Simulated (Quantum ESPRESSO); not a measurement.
# KNbO3 (Pm-3m) in Quantum ESPRESSO: further runs, part 3 of 3

Quantum ESPRESSO 7.5.

## Step 4: Hubbard U by linear response, LDA+U

The input, pw.in:

```
&CONTROL
  calculation = 'scf'
  prefix = 'pwscf'
  outdir = './tmp'
  pseudo_dir = './pseudo'
  tprnfor = .true.
  tstress = .true.
  disk_io = 'low'
/
&SYSTEM
  ibrav = 0
  nat = 5
  ntyp = 3
  ecutwfc = 84
  nbnd = 31
  occupations = 'smearing'
  smearing = 'fd'
  degauss = 0.00367493
/
&ELECTRONS
  conv_thr = 1d-09
  electron_maxstep = 120
  mixing_beta = 0.3
/
ATOMIC_SPECIES
Nb    92.9064 Nb.upf
K     39.0983 K.upf
O     15.9990 O.upf
CELL_PARAMETERS angstrom
   4.0291827800    0.0000000000    0.0000000000
   0.0000000000    4.0291827800    0.0000000000
   0.0000000000    0.0000000000    4.0291827800
ATOMIC_POSITIONS crystal
Nb     0.5000000000    0.5000000000    0.5000000000
K      0.0000000000    0.0000000000    0.0000000000
O      0.5000000000    0.5000000000    0.0000000000
O      0.5000000000    0.0000000000    0.5000000000
O      0.0000000000    0.5000000000    0.5000000000
K_POINTS automatic
6 6 6 0 0 0
HUBBARD {ortho-atomic}
U Nb-4d 0.0001
```

The input, scf2.in:

```
&CONTROL
  calculation = 'scf'
  prefix = 'pwscf'
  outdir = './tmp'
  pseudo_dir = './pseudo'
  tprnfor = .true.
  tstress = .true.
  disk_io = 'low'
/
&SYSTEM
  ibrav = 0
  nat = 5
  ntyp = 3
  ecutwfc = 84
  nbnd = 31
  occupations = 'fixed'
/
&ELECTRONS
  conv_thr = 1d-13
  electron_maxstep = 120
  mixing_beta = 0.3
  startingpot = 'file'
  startingwfc = 'file'
/
ATOMIC_SPECIES
Nb    92.9064 Nb.upf
K     39.0983 K.upf
O     15.9990 O.upf
CELL_PARAMETERS angstrom
   4.0291827800    0.0000000000    0.0000000000
   0.0000000000    4.0291827800    0.0000000000
   0.0000000000    0.0000000000    4.0291827800
ATOMIC_POSITIONS crystal
Nb     0.5000000000    0.5000000000    0.5000000000
K      0.0000000000    0.0000000000    0.0000000000
O      0.5000000000    0.5000000000    0.0000000000
O      0.5000000000    0.0000000000    0.5000000000
O      0.0000000000    0.5000000000    0.5000000000
K_POINTS automatic
6 6 6 0 0 0
HUBBARD {ortho-atomic}
U Nb-4d 0.0001
```

The input, hp.in:

```
&INPUTHP
  prefix = 'pwscf'
  outdir = './tmp'
  nq1 = 1
  nq2 = 1
  nq3 = 1
  conv_thr_chi = 1d-06
  niter_max = 80
  iverbosity = 1
  alpha_mix(1) = 0.3
/
```

Potentials or basis: PseudoDojo 0.4.1 SR LDA standard.

The run is started by

```console
$ OMP_NUM_THREADS=1 pw.x -in pw.in > pw.out
$ OMP_NUM_THREADS=1 pw.x -in scf2.in > scf2.out
$ OMP_NUM_THREADS=1 hp.x -in hp.in > hp.out
```

pw.out:

```text
This program is part of the open-source Quantum ESPRESSO suite
     for quantum simulation of materials; please cite
[... 9 lines left out ...]
     --------------------
     sticks:   dense  smooth     PW     G-vecs:    dense   smooth      PW
     Sum        1565    1565    437                45961    45961    7123

     Using Slab Decomposition

     bravais-lattice index     =            0
     lattice parameter (alat)  =       7.6141  a.u.
     unit-cell volume          =     441.4154 (a.u.)^3
     number of atoms/cell      =            5
     number of atomic types    =            3
     number of electrons       =        40.00
     number of Kohn-Sham states=           31
     kinetic-energy cutoff     =      84.0000  Ry
     charge density cutoff     =     336.0000  Ry
     scf convergence threshold =      1.0E-09
     mixing beta               =       0.3000
     number of iterations used =            8  plain     mixing
     Exchange-correlation= SLA  PW   NOGX NOGC
                           (   1   4   0   0   0   0   0)
     Hubbard projectors: ortho-atomic
     Hubbard parameters of DFT+U (Dudarev formulation) in eV:
     U(Nb-4d) =  0.0001

     Internal variables: lda_plus_u =T, lda_plus_u_kind = 0

     Internal variables: orbital_resolved =F, hub_pot_fix =F, apply_U = F

     celldm(1)=   7.614052  celldm(2)=   0.000000  celldm(3)=   0.000000
     celldm(4)=   0.000000  celldm(5)=   0.000000  celldm(6)=   0.000000

     crystal axes: (cart. coord. in units of alat)
               a(1) = (   1.000000   0.000000   0.000000 )
               a(2) = (   0.000000   1.000000   0.000000 )
               a(3) = (   0.000000   0.000000   1.000000 )

     reciprocal axes: (cart. coord. in units 2 pi/alat)
               b(1) = (  1.000000  0.000000  0.000000 )
               b(2) = (  0.000000  1.000000  0.000000 )
               b(3) = (  0.000000  0.000000  1.000000 )

     PseudoPot. # 1 for Nb read from file:
     Nb.upf
     Pseudo is Norm-conserving + core correction, Zval = 13.0
     Generated using ONCVPSP code by D. R. Hamann
     Using radial grid of 1640 points,  6 beta functions with:
                l(1) =   0
                l(2) =   0
                l(3) =   1
                l(4) =   1
                l(5) =   2
                l(6) =   2

     PseudoPot. # 2 for K  read from file:
     K.upf
     Pseudo is Norm-conserving + core correction, Zval =  9.0
     Generated using ONCVPSP code by D. R. Hamann
     Using radial grid of 2170 points,  6 beta functions with:
                l(1) =   0
                l(2) =   0
                l(3) =   1
                l(4) =   1
                l(5) =   2
                l(6) =   2

     PseudoPot. # 3 for O  read from file:
     O.upf
     Pseudo is Norm-conserving + core correction, Zval =  6.0
     Generated using ONCVPSP code by D. R. Hamann
     Using radial grid of  926 points,  5 beta functions with:
                l(1) =   0
                l(2) =   0
                l(3) =   1
                l(4) =   1
                l(5) =   2

     atomic species   valence    mass     pseudopotential
     Nb               13.00    92.90640     Nb( 1.00)
     K                 9.00    39.09830     K ( 1.00)
     O                 6.00    15.99900     O ( 1.00)

     48 Sym. Ops., with inversion, found

   Cartesian axes

     site n.     atom                  positions (alat units)
         1        Nb     tau(   1) = (   0.5000000   0.5000000   0.5000000  )
         2        K      tau(   2) = (   0.0000000   0.0000000   0.0000000  )
         3        O      tau(   3) = (   0.5000000   0.5000000   0.0000000  )
         4        O      tau(   4) = (   0.5000000   0.0000000   0.5000000  )
         5        O      tau(   5) = (   0.0000000   0.5000000   0.5000000  )

     number of k points=    20  Fermi-Dirac smearing, width (Ry)=  0.0037
                       cart. coord. in units 2pi/alat
        k(    1) = (   0.0000000   0.0000000   0.0000000), wk =   0.0092593
        k(    2) = (   0.0000000   0.0000000   0.1666667), wk =   0.0555556
        k(    3) = (   0.0000000   0.0000000   0.3333333), wk =   0.0555556
        k(    4) = (   0.0000000   0.0000000  -0.5000000), wk =   0.0277778
        k(    5) = (   0.0000000   0.1666667   0.1666667), wk =   0.1111111
        k(    6) = (   0.0000000   0.1666667   0.3333333), wk =   0.2222222
[... 12 lines left out ...]
        k(   19) = (   0.3333333  -0.5000000  -0.5000000), wk =   0.0555556
        k(   20) = (  -0.5000000  -0.5000000  -0.5000000), wk =   0.0092593

     Dense  grid:    45961 G-vectors     FFT dimensions: (  45,  45,  45)

     Initial potential from superposition of free atoms

     starting charge      39.9821, renormalised to      40.0000

     STARTING HUBBARD OCCUPATIONS:

     =================== HUBBARD OCCUPATIONS ===================
     ------------------------ ATOM    1 ------------------------
     Tr[ns(  1)] =   4.00000
     eigenvalues:
       0.400  0.400  0.400  0.400  0.400
     eigenvectors (columns):
       1.000  0.000  0.000  0.000  0.000
       0.000  1.000  0.000  0.000  0.000
       0.000  0.000  1.000  0.000  0.000
       0.000  0.000  0.000  1.000  0.000
       0.000  0.000  0.000  0.000  1.000
     occupation matrix ns (before diag.):
       0.400  0.000  0.000  0.000  0.000
       0.000  0.400  0.000  0.000  0.000
       0.000  0.000  0.400  0.000  0.000
       0.000  0.000  0.000  0.400  0.000
       0.000  0.000  0.000  0.000  0.400

     Number of occupied Hubbard levels =    4.0000

     Atomic wfc used for Hubbard projectors are orthogonalized

     Starting wfcs are   27 randomized atomic wfcs +    4 random wfcs

     Self-consistent Calculation

     iteration #  1     ecut=    84.00 Ry     beta= 0.30
     Davidson diagonalization with overlap
     ethr =  1.00E-02,  avg # of iterations =  6.5

     =================== HUBBARD OCCUPATIONS ===================
     ------------------------ ATOM    1 ------------------------
     Tr[ns(  1)] =   1.69884
     eigenvalues:
       0.128  0.128  0.128  0.233  0.233
     eigenvectors (columns):
      -0.000 -0.000 -0.000  0.029 -1.000
      -0.228 -0.933  0.280 -0.000  0.000
      -0.616  0.361  0.700 -0.000  0.000
       0.000  0.000  0.000 -1.000 -0.029
       0.754  0.013  0.657  0.000 -0.000
     occupation matrix ns (before diag.):
       0.233 -0.000 -0.000  0.000  0.000
      -0.000  0.128 -0.000  0.000  0.000
      -0.000 -0.000  0.128  0.000  0.000
       0.000  0.000  0.000  0.233 -0.000
       0.000  0.000  0.000 -0.000  0.128
[... 20 lines left out ...]
     iteration #  4     ecut=    84.00 Ry     beta= 0.30
     Davidson diagonalization with overlap
     ethr =  4.95E-05,  avg # of iterations =  3.5

     total energy              =    -284.06396575 Ry
     estimated scf accuracy    <       0.00132751 Ry

     iteration #  5     ecut=    84.00 Ry     beta= 0.30
     Davidson diagonalization with overlap
     c_bands:  1 eigenvalues not converged
     ethr =  3.32E-06,  avg # of iterations =  8.2

     total energy              =    -284.06406639 Ry
     estimated scf accuracy    <       0.00074794 Ry

     iteration #  6     ecut=    84.00 Ry     beta= 0.30
     Davidson diagonalization with overlap
     ethr =  1.87E-06,  avg # of iterations =  2.0

     total energy              =    -284.06436891 Ry
     estimated scf accuracy    <       0.00031047 Ry
[... 40 lines left out ...]
     total energy              =    -284.06431071 Ry
     estimated scf accuracy    <          1.7E-09 Ry

     iteration # 13     ecut=    84.00 Ry     beta= 0.30
     Davidson diagonalization with overlap
     ethr =  4.25E-12,  avg # of iterations =  1.8

     End of self-consistent calculation

     =================== HUBBARD OCCUPATIONS ===================
     ------------------------ ATOM    1 ------------------------
     Tr[ns(  1)] =   3.19643
     eigenvalues:
       0.299  0.299  0.299  0.351  0.351
     eigenvectors (columns):
      -0.000 -0.000  0.000  0.010 -1.000
      -0.216  0.223  0.951  0.000  0.000
      -0.640  0.703 -0.310  0.000  0.000
       0.000  0.000 -0.000  1.000  0.010
       0.738  0.675  0.009 -0.000 -0.000
     occupation matrix ns (before diag.):
       0.351 -0.000 -0.000  0.000  0.000
      -0.000  0.299 -0.000  0.000  0.000
      -0.000 -0.000  0.299  0.000  0.000
       0.000  0.000  0.000  0.351 -0.000
       0.000  0.000  0.000 -0.000  0.299
[... 129 lines left out ...]
          k = 0.3333-0.5000-0.5000 (  5740 PWs)   bands (ev):

   -46.9310 -23.1750 -23.1750 -23.1447 -19.0283  -7.8175  -7.5402  -7.5402
    -3.0117  -3.0117  -2.9926   2.5862   2.8915   3.7550   3.8613   4.1834
     4.1834   7.6007   7.6007   7.8405  12.6729  12.6729  13.0171  16.6339
    17.0352  17.0352  17.7137  18.4533  18.4833  19.1952  19.8789

          k =-0.5000-0.5000-0.5000 (  5832 PWs)   bands (ev):

   -46.9305 -23.1737 -23.1737 -23.1737 -19.0246  -7.5180  -7.5180  -7.5180
    -3.0753  -3.0753  -3.0753   2.5897   2.5897   3.3205   4.0126   4.0126
     4.0126   7.8501   7.8501   7.8501  13.0443  13.0443  13.0443  16.5521
    16.5521  16.5521  18.1702  18.4860  18.4860  19.7967  21.7573

     the Fermi energy is     8.5852 ev

!    total energy              =    -284.06431071 Ry
     estimated scf accuracy    <          5.6E-10 Ry
     smearing contrib. (-TS)   =      -0.00000001 Ry
     internal energy E=F+TS    =    -284.06431071 Ry

     The total energy is F=E-TS. E is the sum of the following terms:
     one-electron contribution =     -73.15842515 Ry
     hartree contribution      =      57.46551649 Ry
     xc contribution           =     -63.11099564 Ry
     ewald contribution        =    -205.26041437 Ry
     Hubbard energy            =       0.00000797 Ry

     convergence has been achieved in  13 iterations

     Forces acting on atoms (cartesian axes, Ry/au):

     atom    1 type  1   force =     0.00000000    0.00000000    0.00000000
     atom    2 type  2   force =     0.00000000    0.00000000    0.00000000
     atom    3 type  3   force =     0.00000000    0.00000000    0.00000000
     atom    4 type  3   force =     0.00000000    0.00000000    0.00000000
     atom    5 type  3   force =     0.00000000    0.00000000    0.00000000

     Total force =     0.000000     Total SCF correction =     0.000000

     Computing stress (Cartesian axis) and pressure

          total   stress  (Ry/bohr**3)                   (kbar)     P=     -104.89
  -0.00071306   0.00000000   0.00000000         -104.89        0.00        0.00
   0.00000000  -0.00071306   0.00000000            0.00     -104.89        0.00
   0.00000000   0.00000000  -0.00071306            0.00        0.00     -104.89

=------------------------------------------------------------------------------=
   JOB DONE.
=------------------------------------------------------------------------------=
```

It took 3.3 min on 1 thread of Arm Neoverse V2, shared host; peak memory 0.14 GiB.

Results:

| Item | Value |
| --- | --- |
| Free energy | -3864.8918 eV |
| Pressure | -10.5 GPa |
| Band gap on the k mesh | 1.44 eV, indirect (least direct gap 2.11 eV) |
| Hubbard U from linear response | 3.07 eV |

Levels at points of the mesh, in eV from the valence-band top:
| k point | band 18 | band 19 | band 20 | band 21 | band 22 | band 23 |
| --- | --- | --- | --- | --- | --- | --- |
| (0.00, 0.00, 0.00) | -0.66 | -0.66 | -0.66 | 1.44 | 1.44 | 1.44 |
| (0.00, 0.00, -0.50) | -1.49 | -0.86 | -0.86 | 1.56 | 4.04 | 4.04 |
| (0.00, -0.50, -0.50) | -1.41 | -1.41 | -0.04 | 4.06 | 4.06 | 5.08 |
| (-0.50, -0.50, -0.50) | 0.00 | 0.00 | 0.00 | 5.19 | 5.19 | 5.19 |

Eigenvalues of the final occupation matrices:
```csv
site,spin,trace,eigenvalues
Nb 1 4d,each,1.60,0.30 0.30 0.30 0.35 0.35
```

Hubbard U from linear response:
```
site  manifold  U (eV)
   1     Nb-4d    3.07
```
On the first site the bare response is -0.478 and the screened one -0.194 eV⁻¹.

Caveat: the computed U isn't converged in cell size.

## Step 5: Overview

| task | level | potentials or basis | U | cell | k mesh | mixing beta | form of the LDA correlation | k mesh for the Wannier functions | projections | start of the occupations | gap on the mesh (eV) | pressure (GPa) |
| --- | --- | --- | --- | --- | --- | --- | --- | --- | --- | --- | --- | --- |
| phonons | PBEsol | PseudoDojo 0.4.1 SR PBEsol standard | - | relaxed | 6 × 6 × 6, shifted | 0.5 | - | - | - | - | - | -5.9 |
| Wannier functions | LDA | PseudoDojo 0.4.1 SR LDA standard | - | as given | 5 × 5 × 5 | 0.5 | PW92 | 4 × 4 × 4 | Nb spd, K s, O sp | - | 1.55 | -10.5 |
| Hubbard U by linear response | LDA+U | PseudoDojo 0.4.1 SR LDA standard | Nb d U = 0.0001 eV | as given | 6 × 6 × 6 | 0.3 | PW92 | - | - | default | 1.44 | -10.5 |

Alike in all rows: no spin polarisation; cutoff (eV) 1143; smearing fermi-dirac 0.05 eV.

Caveats: some modes are imaginary (some runs); the cell is more than 3 GPa from zero pressure, which shifts response properties (some runs); the Wannier minimisation didn't converge (some runs); the mesh misses the band edges, which the band path finds closer together (some runs); the computed U isn't converged in cell size (some runs).

Absolute energies hang on the potentials; compare differences alone.
